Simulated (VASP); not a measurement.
# MgSe (P6_3mc) in VASP: a series of runs

One crystal, MgSe, is run at these levels: PBE; tasks: single point.

All numbers are computed with VASP 6.6.1; they aren't measurements. Logs are shortened: lines on timing, memory, paths and dates and some standing lists are left out, and cuts for length are marked.

**1. Starting point**

The structure is hexagonal, space group P6_3mc (No. 186). Conventional cell: a = 4.221 Å, b = 4.221 Å, c = 6.817 Å, α = 90.00°, β = 90.00°, γ = 120.00°. Around Se (site symmetry 3m) lie 4 Mg at 2.57 to 2.58 Å. Around Mg (site symmetry 3m) lie 4 Se at 2.57 to 2.58 Å.

The cell comes from a database or a generator and needn't be the stable form of this composition.

**2. Single point, PBE**

File INCAR:

```
SYSTEM = MgSe
ADDGRID = .FALSE. ; ALGO = Normal
EDIFF = 1E-6 ; ENCUT = 400
GGA = PE ; ISIF = 2
ISMEAR = 0 ; LASPH = .TRUE.
LCHARG = .FALSE. ; LREAL = .FALSE.
LWAVE = .FALSE. ; NELM = 100
PREC = Accurate ; SIGMA = 0.05
```

File KPOINTS:

```
k-points
0
G
  3 3 2
  0 0 0
```

File POSCAR:

```
MgSe
1.0
    4.2214672133      0.0000000000      0.0000000000
   -2.1107336067      3.6558978480      0.0000000000
    0.0000000000      0.0000000000      6.8167178300
Se Mg
2 2
Direct
    0.3333333333      0.6666666667      0.3766877600
    0.6666666667      0.3333333333      0.8766877600
    0.3333333333      0.6666666667      0.9983122400
    0.6666666667      0.3333333333      0.4983122400
```

Potentials or basis: VASP PAW PBE potentials, release 64 (Se, Mg).

On the command line:

```
$ cat potpaw_PBE.64/Se/POTCAR potpaw_PBE.64/Mg/POTCAR > POTCAR
$ mpirun -np 1 vasp_std > vasp.out
```

OUTCAR:

```text
SYSTEM = MgSe
   EDIFF = 1E-6
   ENCUT = 400
   GGA = PE
   ISIF = 2
   ISMEAR = 0
   LASPH = .TRUE.
   LREAL = .FALSE.
   NELM = 100
   PREC = Accurate

 Found      6 irreducible k-points:

 Following reciprocal coordinates:
            Coordinates               Weight
  0.000000  0.000000  0.000000      1.000000
  0.333333  0.000000  0.000000      6.000000
  0.333333  0.333333  0.000000      2.000000
  0.000000  0.000000  0.500000      1.000000
  0.333333  0.000000  0.500000      6.000000
  0.333333  0.333333  0.500000      2.000000
   k-points           NKPTS =      6   k-points in BZ     NKDIM =      6   number of bands    NBANDS=     12
   number of dos      NEDOS =    301   number of ions     NIONS =      4
   total plane-waves  NPLWV =  37632
   dimension x,y,z NGX =    28 NGY =   28 NGZ =   48
   dimension x,y,z NGXF=    56 NGYF=   56 NGZF=   96
   ions per type =               2   2
   NGX,Y,Z   is equivalent  to a cutoff of  11.03, 11.03, 11.71 a.u.
   NGXF,Y,Z  is equivalent  to a cutoff of  22.05, 22.05, 23.41 a.u.
 SYSTEM =  MgSe
   PREC   = accura    normal or accurate (medium, high low for compatibility)
   ISTART =      0    job   : 0-new  1-cont  2-samecut
   ICHARG =      2    charge: 1-file 2-atom 10-const
   ISPIN  =      1    spin polarized calculation?
   LNONCOLLINEAR =      F non collinear calculations
   LSORBIT =      F    spin-orbit coupling
   LASPH  =      T    aspherical Exc in radial PAW
   ENCUT  =  400.0 eV  29.40 Ry    5.42 a.u.   6.88  6.88 11.12*2*pi/ulx,y,z
   NELM   =    100;   NELMIN=  2; NELMDL= -5     # of ELM steps
   EDIFF  = 0.1E-05   stopping-criterion for ELM
   LREAL  =      F    real-space projection
   EDIFFG = 0.1E-04   stopping-criterion for IOM
   NSW    =      0    number of steps for IOM
   IBRION =     -1    ionic relax: 0-MD 1-quasi-New 2-CG
   NFREE  =      0    steps in history (QN), initial steepest desc. (CG)
   ISIF   =      2    stress and relaxation
   ISYM   =      2    0-nonsym 1-usesym 2-fastsym
   POTIM  = 0.5000    time-step for ionic-motion
   TEBEG  =    0.0;   TEEND  =   0.0 temperature during run
   PSTRESS=    0.0 pullay stress
   NELECT =      16.0000    total number of electrons
   NUPDOWN=      -1.0000    fix difference up-down
   EMIN   =  10.00;   EMAX   =-10.00  energy-range for DOS
   EFERMI =   0.00;   METHOD = LEGACY
   ISMEAR =     0;   SIGMA  =   0.05  broadening in eV -4-tet -1-fermi 0-gaus
   EFERMI_NEDOS =   21; number of points for ismear=-14 and -15
   IALGO  =     38    algorithm
   IMIX   =      4    mixing-type and parameters
     AMIX     =   0.40;   BMIX     =  1.00
     AMIX_MAG =   1.60;   BMIX_MAG =  1.00
  volume/ion in A,a.u.               =      26.30       177.49
  Fermi-wavevector in a.u.,A,eV,Ry     =   0.873851  1.651338 10.389613  0.763615
  Thomas-Fermi vector in A             =   1.993299
   LORBIT       =      0    0 simple, 1 ext, 2 COOP (PROOUT), +10 PAW based schemes
   GGA     = PE    functional components
   LHFCALC =     F    Hartree Fock is set to
   AEXX    =    0.0000 exact exchange contribution
   IVDW    =     0    specifies the selected vdW correction
   LEPSILON=     F    determine dielectric tensor
   LRPA    =     F    only Hartree local field effects (RPA)
 non-spin polarized calculation
 Gauss-broadening in eV      SIGMA  =   0.05
  energy-cutoff  :      400.00
  volume of cell :      105.20
 maximum number of plane-waves:      1923
 NGX is ok and might be reduce to    28
   NGX = 13   NGY = 13   NGZ = 23

 number of electron      15.9999999 magnetization

 Free energy of the ion-electron system (eV)
  ---------------------------------------------------
  ext. energy  EPLUGINS =         0.00000000
  ---------------------------------------------------
  free energy    TOTEN  =       -14.93445398 eV

  energy without entropy =      -14.93445398  energy(sigma->0) =      -14.93445398

 E-fermi :   1.0207     XC(G=0):  -8.1572

 val. band max:        0.7584381421   @ k =   0.0000   0.0000   0.0000
 cond. band min:       3.4065377127   @ k =   0.0000   0.0000   0.0000
 fundamental gap:      2.6480995706
 Fermi energy:         1.0206880446

 k-point     1 :       0.0000    0.0000    0.0000
  band No.  band energies     occupation
      1     -10.9043      2.00000
      2     -10.3219      2.00000
      3      -2.5042      2.00000
      4       0.2567      2.00000
      5       0.2567      2.00000
      6       0.6981      2.00000
      7       0.6981      2.00000
      8       0.7584      2.00000
      9       3.4065      0.00000
     10       4.6647      0.00000
     11       7.5357      0.00000
     12       7.5357      0.00000

 k-point     2 :       0.3333    0.0000    0.0000
  band No.  band energies     occupation
      1     -10.5298      2.00000
      2     -10.1727      2.00000
      3      -1.9377      2.00000
      4      -1.5898      2.00000
      5      -1.2787      2.00000
      6      -0.3080      2.00000
      7       0.2329      2.00000
      8       0.4233      2.00000
      9       5.1921      0.00000
     10       5.4762      0.00000
     11       6.2596      0.00000
     12       7.8521      0.00000
[... 31 lines left out ...]
 k-point     5 :       0.3333    0.0000    0.5000
  band No.  band energies     occupation
      1     -10.3563      2.00000
      2     -10.3563      2.00000
      3      -2.0108      2.00000
      4      -2.0108      2.00000
      5      -0.1740      2.00000
      6      -0.1740      2.00000
      7       0.0237      2.00000
      8       0.0237      2.00000
      9       5.1431      0.00000
     10       5.1431      0.00000
     11       6.6769      0.00000
     12       6.6769      0.00000

 k-point     6 :       0.3333    0.3333    0.5000
  band No.  band energies     occupation
      1     -10.2042      2.00000
      2     -10.2042      2.00000
      3      -2.1042      2.00000
      4      -2.1042      2.00000
      5      -1.2097      2.00000
      6      -1.2097      2.00000
      7       0.1973      2.00000
      8       0.1973      2.00000
      9       5.7609      0.00000
     10       5.7609      0.00000
     11       6.7393      0.00000
     12       6.7393      0.00000

------------------------ aborting loop because EDIFF is reached ----------------------------------------

  FORCE on cell =-STRESS in cart. coord.  units (eV):
  Direction    XX          YY          ZZ          XY          YZ          ZX
  --------------------------------------------------------------------------------------
  -------------------------------------------------------------------------------------
  Total        1.0447947      1.0447947      0.5052419     -0.0000000      0.0000000      0.0000000
  in kB       15.9114129     15.9114129      7.6944425     -0.0000000      0.0000000      0.0000000
  external PRESSURE =      13.1724227 kB  Pullay stress =       0.0000000 kB

 VOLUME and BASIS-vectors are now :
 -----------------------------------------------------------------------------
  energy-cutoff  :      400.00
  volume of cell :      105.20
      direct lattice vectors                 reciprocal lattice vectors
     4.221467213  0.000000000  0.000000000     0.236884464  0.136765309  0.000000000
    -2.110733607  3.655897848  0.000000000     0.000000000  0.273530619  0.000000000
     0.000000000  0.000000000  6.816717830     0.000000000  0.000000000  0.146698165

 POSITION                                       TOTAL-FORCE (eV/Angst)
 -----------------------------------------------------------------------------------
     -0.00000      2.43727      2.56777        -0.000000      0.000000      0.017055
      2.11073      1.21863      5.97613         0.000000     -0.000000      0.017055
     -0.00000      2.43727      6.80521        -0.000000      0.000000     -0.017055
      2.11073      1.21863      3.39685         0.000000      0.000000     -0.017055
 -----------------------------------------------------------------------------------
    total drift:                               -0.000000     -0.000000      0.000113

  FREE ENERGIE OF THE ION-ELECTRON SYSTEM (eV)
  ---------------------------------------------------
  free  energy   TOTEN  =       -14.9344539752 eV

  energy  without entropy=      -14.9344539752  energy(sigma->0) =      -14.93445398
```

Run time: 9.8 s. Hardware: 1 thread of Intel Xeon Platinum 8259CL at 2.50GHz (Skylake/Cascade Lake), shared host; peak memory 0.17 GiB.

These settings aren't checked as converged: the numbers below hold their error.

Results:

```yaml
Free_energy: -14.9345 eV
Pressure: 1.3 GPa
Largest_force: 0.017 eV/Å
Band_gap_on_the_k_mesh: 2.65 eV, direct
```

Caveat: the k mesh is coarse (spacing up to 0.57 Å⁻¹), so the values aren't converged.

**3. Single point, PBE**

INCAR is that of step 2.

KPOINTS is that of step 2.

File POSCAR:

```
MgSe
1.0
    4.2214672133      0.0000000000      0.0000000000
   -2.1107336067      3.6558978480      0.0000000000
    0.0000000000      0.0000000000      6.8167178300
Se Mg
2 2
Direct
    0.3398470000      0.6634940000      0.3794540000
    0.6468560000      0.3328800000      0.8660730000
    0.3043360000      0.6573610000      1.0093390000
    0.6773910000      0.3425870000      0.4912820000
```

Potentials or basis: VASP PAW PBE potentials, release 64 (Se, Mg).

On the command line:

```
$ cat potpaw_PBE.64/Se/POTCAR potpaw_PBE.64/Mg/POTCAR > POTCAR
$ mpirun -np 1 vasp_std > vasp.out
```

It took 12 s on 1 thread of Intel Xeon Platinum 8259CL at 2.50GHz (Skylake/Cascade Lake), shared host; peak memory 0.18 GiB.

These settings aren't checked as converged: the numbers below hold their error.

What came out:

```yaml
Free_energy: -14.8756 eV
Pressure: 1.4 GPa
Largest_force: 0.650 eV/Å
Band_gap_on_the_k_mesh: 2.47 eV, direct
```

Caveat: the k mesh is coarse (spacing up to 0.57 Å⁻¹), so the values aren't converged.

**4. Single point, PBE**

Changes to INCAR since step 3:

```diff
@@ -7,2 +7,2 @@
 LWAVE = .FALSE. ; NELM = 100
-PREC = Accurate ; SIGMA = 0.05
+PREC = Accurate ; SIGMA = 0.5
```

KPOINTS is that of step 3.

File POSCAR:

```
MgSe
1.0
    4.2214672133      0.0000000000      0.0000000000
   -2.1107336067      3.6558978480      0.0000000000
    0.0000000000      0.0000000000      6.8167178300
Se Mg
2 2
Direct
    0.3333333333      0.6666666667      0.3766877600
    0.6666666667      0.3333333333      0.8766877600
    0.3333333333      0.6666666667      0.9983122400
    0.6666666667      0.3333333333      0.4983122400
```

On the command line:

```
$ cat potpaw_PBE.64/Se/POTCAR potpaw_PBE.64/Mg/POTCAR > POTCAR
$ mpirun -np 1 vasp_std > vasp.out
```

It took 9.6 s on 1 thread of Intel Xeon Platinum 8259CL at 2.50GHz (Skylake/Cascade Lake), shared host; peak memory 0.17 GiB.

The run converged, but some of its settings lie outside the range that counts as converged, so its numbers aren't taken as properties of the crystal.

Results:

- Free energy: -14.9345 eV
- Pressure: 1.3 GPa
- Largest force: 0.017 eV/Å
- Band gap on the k mesh: 2.65 eV, direct

Caveat: the k mesh is coarse (spacing up to 0.57 Å⁻¹), so the values aren't converged.

**5. For comparison**

An earlier run on the cell as given: functional PBE; potentials or basis VASP PAW PBE potentials, release 64 (Se, Mg); cutoff 520 eV; k mesh 7 × 7 × 4; occupations fermi-dirac, width 0.05 eV; no spin polarisation.

* Pressure: 1.1 GPa
* Largest force: 0.010 eV/Å
* Band gap on the k mesh: 2.66 eV, direct
